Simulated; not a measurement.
**I: the effect of functional**

I:

```xyz
1
Lattice="0.0000 2.3656 3.9098 2.1922 0.0000 3.9098 2.1922 2.3656 0.0000" Properties=species:S:1:pos:R:3 pbc="T T T"
I     0.0000    0.0000    0.0000
```

Alike in all runs:

```yaml
Program: an electronic-structure code
Task: band structure
Potentials_or_basis: all-electron LAPW, scalar-relativistic
Cutoff: 161 eV (chosen from the basis error)
Basis_error_allowed: 0.001 eV/atom
k_mesh: 9 × 9 × 9
Occupations: fermi-dirac, width 0.05 eV
Spin: no spin polarisation
```

| functional | pressure (GPa) |
| --- | --- |
| PBEsol | -1.4 |
| LDA | -2.3 |
| r2SCAN | ? |

Question: What does the run with functional r2SCAN give?

Answer: Pressure 0.0 GPa.

Caveats: an odd number of electrons without spin polarisation forces a metal; a magnetic or distorted state may lie lower.

Wall time of the runs: LDA band structure, 11 s; PBEsol band structure, 12 s; r2SCAN band structure, 12 s. They ran on one thread of Arm Neoverse V2. This isn't a like-for-like benchmark. The hosts were shared with other jobs. The program was a development build.
